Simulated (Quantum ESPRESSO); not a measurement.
# GaCuSe2 (P4/mmm) in Quantum ESPRESSO: reference runs, part 2 of 2

Quantum ESPRESSO 7.5. Earlier steps stand in the parts before.

**3. Single point, PBE (atoms moved at random, drawn with an rms of 0.05 Å)**

The input, pw.in:

```
&CONTROL
  calculation = 'scf'
  prefix = 'pwscf'
  outdir = './tmp'
  pseudo_dir = './pseudo'
  tprnfor = .true.
  tstress = .true.
  disk_io = 'nowf'
/
&SYSTEM
  ibrav = 0
  nat = 4
  ntyp = 3
  ecutwfc = 70
  ecutrho = 560
  nbnd = 26
  occupations = 'smearing'
  smearing = 'fd'
  degauss = 0.00367493
/
&ELECTRONS
  conv_thr = 8d-10
  electron_maxstep = 120
  mixing_beta = 0.5
/
ATOMIC_SPECIES
Se    78.9710 Se_pbe_v1.uspp.F.UPF
Ga    69.7230 Ga.pbe-dn-kjpaw_psl.1.0.0.UPF
Cu    63.5460 Cu.paw.z_11.ld1.psl.v1.0.0-low.upf
CELL_PARAMETERS angstrom
   3.7744160000    0.0000000000    0.0000000000
   0.0000000000    3.7744160000    0.0000000000
   0.0000000000    0.0000000000    5.2658910000
ATOMIC_POSITIONS crystal
Se     0.5079060000    0.5141220000    0.0052260000
Se     0.0029820000   -0.0037370000    0.4998610000
Ga     0.5060810000    0.5042550000    0.5074520000
Cu     0.0120000000   -0.0104450000    0.0102350000
K_POINTS automatic
7 7 5 0 0 0
```

Potentials or basis: SSSP 1.3 efficiency PBE.

Started as:

```bash
$ OMP_NUM_THREADS=1 pw.x -in pw.in > pw.out
```

pw.out:

```text
This program is part of the open-source Quantum ESPRESSO suite
     for quantum simulation of materials; please cite
         "P. Giannozzi et al., J. Phys.:Condens. Matter 21 395502 (2009);
         "P. Giannozzi et al., J. Phys.:Condens. Matter 29 465901 (2017);
         "P. Giannozzi et al., J. Chem. Phys. 152 154105 (2020);
     in publications or presentations arising from this work. More details at

     file Ga.pbe-dn-kjpaw_psl.1.0.0.UPF: wavefunction(s)  4S renormalized
     file Cu.paw.z_11.ld1.psl.v1.0.0-low.upf: wavefunction(s)  4S 3D renormalized

     G-vector sticks info
     --------------------
     sticks:   dense  smooth     PW     G-vecs:    dense   smooth      PW
     Sum        2249    1125    325               113171    40025    6161

     Using Slab Decomposition

     bravais-lattice index     =            0
     lattice parameter (alat)  =       7.1326  a.u.
     unit-cell volume          =     506.2534 (a.u.)^3
     number of atoms/cell      =            4
     number of atomic types    =            3
     number of electrons       =        36.00
     number of Kohn-Sham states=           26
     kinetic-energy cutoff     =      70.0000  Ry
     charge density cutoff     =     560.0000  Ry
     scf convergence threshold =      8.0E-10
     mixing beta               =       0.5000
     number of iterations used =            8  plain     mixing
     Exchange-correlation= SLA  PW   PBX  PBC
                           (   1   4   3   4   0   0   0)

     celldm(1)=   7.132613  celldm(2)=   0.000000  celldm(3)=   0.000000
     celldm(4)=   0.000000  celldm(5)=   0.000000  celldm(6)=   0.000000

     crystal axes: (cart. coord. in units of alat)
               a(1) = (   1.000000   0.000000   0.000000 )
               a(2) = (   0.000000   1.000000   0.000000 )
               a(3) = (   0.000000   0.000000   1.395154 )

     reciprocal axes: (cart. coord. in units 2 pi/alat)
               b(1) = (  1.000000  0.000000  0.000000 )
               b(2) = (  0.000000  1.000000  0.000000 )
               b(3) = (  0.000000  0.000000  0.716767 )

     PseudoPot. # 1 for Se read from file:
     Se_pbe_v1.uspp.F.UPF
     Pseudo is Ultrasoft + core correction, Zval =  6.0
     Generated by new atomic code, or converted to UPF format
     Using radial grid of  877 points,  6 beta functions with:
                l(1) =   0
                l(2) =   0
                l(3) =   1
                l(4) =   1
                l(5) =   2
                l(6) =   2
     Q(r) pseudized with  8 coefficients,  rinner =    1.300   1.300   1.300
                                                       1.300   1.300

     PseudoPot. # 2 for Ga read from file:
     Ga.pbe-dn-kjpaw_psl.1.0.0.UPF
     Pseudo is Projector augmented-wave + core cor, Zval = 13.0
     Generated using "atomic" code by A. Dal Corso  v.5.1
     Shape of augmentation charge: PSQ
     Using radial grid of 1205 points,  6 beta functions with:
                l(1) =   0
                l(2) =   0
                l(3) =   1
                l(4) =   1
                l(5) =   2
                l(6) =   2
     Q(r) pseudized with 0 coefficients

     PseudoPot. # 3 for Cu read from file:
     Cu.paw.z_11.ld1.psl.v1.0.0-low.upf
     Pseudo is Projector augmented-wave + core cor, Zval = 11.0
     Generated using &quot;atomic&quot; code by A. Dal Corso  v.6.3MaX
     Shape of augmentation charge: PSQ
     Using radial grid of 1199 points,  6 beta functions with:
                l(1) =   0
                l(2) =   0
                l(3) =   1
                l(4) =   1
                l(5) =   2
                l(6) =   2
     Q(r) pseudized with 0 coefficients

     atomic species   valence    mass     pseudopotential
     Se                6.00    78.97100     Se( 1.00)
     Ga               13.00    69.72300     Ga( 1.00)
     Cu               11.00    63.54600     Cu( 1.00)

     No symmetry found

   Cartesian axes

     site n.     atom                  positions (alat units)
         1        Se     tau(   1) = (   0.5079060   0.5141220   0.0072911  )
         2        Se     tau(   2) = (   0.0029820  -0.0037370   0.6973830  )
         3        Ga     tau(   3) = (   0.5060810   0.5042550   0.7079736  )
         4        Cu     tau(   4) = (   0.0120000  -0.0104450   0.0142794  )

     number of k points=   123  Fermi-Dirac smearing, width (Ry)=  0.0037

     Number of k-points >= 100: set verbosity='high' to print them.

     Dense  grid:   113171 G-vectors     FFT dimensions: (  54,  54,  75)

     Smooth grid:    40025 G-vectors     FFT dimensions: (  40,  40,  54)

     Initial potential from superposition of free atoms

     starting charge      35.9967, renormalised to      36.0000
     Starting wfcs are   26 randomized atomic wfcs

     Self-consistent Calculation

     iteration #  1     ecut=    70.00 Ry     beta= 0.50
     Davidson diagonalization with overlap
     ethr =  1.00E-02,  avg # of iterations =  5.1

     Threshold (ethr) on eigenvalues was too large:
     Diagonalizing with lowered threshold

     Davidson diagonalization with overlap
     ethr =  1.51E-04,  avg # of iterations =  7.3

     total energy              =    -578.27686192 Ry
     estimated scf accuracy    <       0.05338454 Ry

     iteration #  2     ecut=    70.00 Ry     beta= 0.50
     Davidson diagonalization with overlap
     ethr =  1.48E-04,  avg # of iterations =  3.0
[... 79 lines left out ...]
     total energy              =    -578.29642816 Ry
     estimated scf accuracy    <          4.8E-09 Ry

     iteration # 13     ecut=    70.00 Ry     beta= 0.50
     Davidson diagonalization with overlap
     ethr =  1.32E-11,  avg # of iterations =  4.6

     End of self-consistent calculation

     Number of k-points >= 100: set verbosity='high' to print the bands.

     the Fermi energy is     8.7929 ev

!    total energy              =    -578.29642816 Ry
     estimated scf accuracy    <          5.1E-11 Ry
     smearing contrib. (-TS)   =      -0.00085864 Ry
     internal energy E=F+TS    =    -578.29556953 Ry

     The total energy is F=E-TS. E is the sum of the following terms:
     one-electron contribution =    -150.09696944 Ry
     hartree contribution      =     111.16309362 Ry
     xc contribution           =    -142.25737765 Ry
     ewald contribution        =    -195.99286802 Ry
     one-center paw contrib.   =    -201.11144804 Ry

     convergence has been achieved in  13 iterations

     Forces acting on atoms (cartesian axes, Ry/au):

     atom    1 type  1   force =     0.00019594   -0.00549684   -0.00093206
     atom    2 type  1   force =     0.00189910    0.00421734    0.00421952
     atom    3 type  2   force =    -0.00074357   -0.00323764    0.00053597
     atom    4 type  3   force =    -0.00135147    0.00451713   -0.00382343

     Total force =     0.010885     Total SCF correction =     0.000006

     Computing stress (Cartesian axis) and pressure

          total   stress  (Ry/bohr**3)                   (kbar)     P=        2.20
   0.00003561  -0.00000201  -0.00000003            5.24       -0.30       -0.00
  -0.00000201   0.00002677   0.00000194           -0.30        3.94        0.29
  -0.00000003   0.00000194  -0.00001744           -0.00        0.29       -2.57

=------------------------------------------------------------------------------=
   JOB DONE.
=------------------------------------------------------------------------------=
```

Wall time 9.9 min (1 thread of Intel Xeon Platinum 8175M at 2.50GHz (Skylake/Cascade Lake), shared host); peak memory 0.68 GiB.

Results:

```yaml
Free_energy: -7868.1237 eV
Pressure: 0.2 GPa
Largest_force: 0.161 eV/Å
Band_gap_on_the_k_mesh: none (metal or under the smearing width)
```

Forces on the atoms (eV/Å):
```
Se   0.005 -0.141 -0.024
Se   0.049  0.108  0.108
Ga  -0.019 -0.083  0.014
Cu  -0.035  0.116 -0.098
```

Caveat: the run has no spin polarisation.
